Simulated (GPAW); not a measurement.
Write an ASE script for GPAW 26.7.0 that does the following.

- Task: relaxation of cell and atoms
- Functional: PBEsol
- Dispersion: D3
- Potentials or basis: PAW data sets generated in the run's folder for this functional
- Cutoff: 800 eV
- Basis: pw
- k mesh: 6 × 6 × 4
- Occupations: fermi-dirac, width 0.05 eV
- Spin: no spin polarisation
- Maxiter: 150
- Optimizer: BFGS
- Fmax: 0.02 eV/Å
- Max steps: 60
- Convergence: density=1e-05 forces=0.0001

Crystal: CuO.

```
Cu O
1.0
     1.99097   -2.15355    0.00000
     1.99097    2.15355    0.00000
     0.00000    0.00000    5.15593
Cu O
2 2
Direct
  0.50000 0.00000 0.00000
  0.00000 0.50000 0.50000
  0.50000 0.50000 0.25000
  0.50000 0.50000 0.75000
```

Measurements of this composition are mostly on another form, of space group No. 15.

One way to write it, as run:

run.py

```python
from ase import Atoms
from ase.calculators.mixing import SumCalculator
from ase.filters import FrechetCellFilter
from ase.io import write
from ase.optimize import BFGS
from dftd3.ase import DFTD3
from gpaw import GPAW, PW, setup_paths

setup_paths.insert(0, '.')

atoms = Atoms(['Cu', 'Cu', 'O', 'O'],
              cell=[[1.990968, -2.15355, 0.0],
                    [1.990968, 2.15355, 0.0],
                    [0.0, 0.0, 5.155928]],
              scaled_positions=[[0.5, 0.0, 0.0],
                                [0.0, 0.5, 0.5],
                                [0.5, 0.5, 0.25],
                                [0.5, 0.5, 0.75]],
              pbc=True)

calc = GPAW(mode=PW(800),
            xc='PBEsol',
            kpts={'size': (6, 6, 4), 'gamma': True},
            occupations={'name': 'fermi-dirac', 'width': 0.05},
            nbands=33,
            convergence={'density': 1e-05, 'forces': 0.0001},
            maxiter=150,
            txt='gpaw.txt')
atoms.calc = SumCalculator([calc, DFTD3(method='pbesol', damping='d3zero')])
opt = BFGS(FrechetCellFilter(atoms), trajectory='relax.traj', logfile='-')
done = opt.run(fmax=0.02, steps=60)
calc.write('gs.gpw')
write('result.traj', atoms)
print('Converged:', done)
print('Cell:', atoms.cell.cellpar().round(4))
print('Volume:', round(atoms.get_volume(), 4))
print(atoms.get_scaled_positions().round(5))
```

Potentials or basis: PAW data sets generated in the run's folder for this functional, pw.

Launch:

```console
$ gpaw-setup -f PBEsol Cu O
$ OMP_NUM_THREADS=1 python run.py
```

It gave:

| Property | Result |
| --- | --- |
| Relaxed volume | 10.64 Å³/atom |
| Relaxed cell | a = 2.873 Å, b = 2.873 Å, c = 5.159 Å, α = 90.00°, β = 90.00°, γ = 89.79° |
| Space group after relaxing (to 0.05 Å) | P4_2/mmc (No. 131) |
| Energy gained by relaxing | 6.8 meV/atom |
| Ionic steps | 17 |
| Pressure after relaxing | 0.1 GPa |
| Band gap on the k mesh | none (metal or under the smearing width) |
| Dispersion energy per atom | -0.181 eV |

Caveat: with this Cu data set, volumes or pressures lay over 1.5 % or 2 GPa off other programs in two to four cells of ten; the real-space grid changes only in steps as the cell moves; the run has no spin polarisation; semilocal functionals often make such compounds metallic where correlation or magnetic order opens a gap, which also shifts bond lengths; pairwise dispersion overbinds metals, which lowers pressure and volume.

Wall time 9.6 min on 1 thread of Intel(R) Xeon(R) 6975P-C (Granite Rapids), with other jobs on the host, peak memory 0.52 GiB.
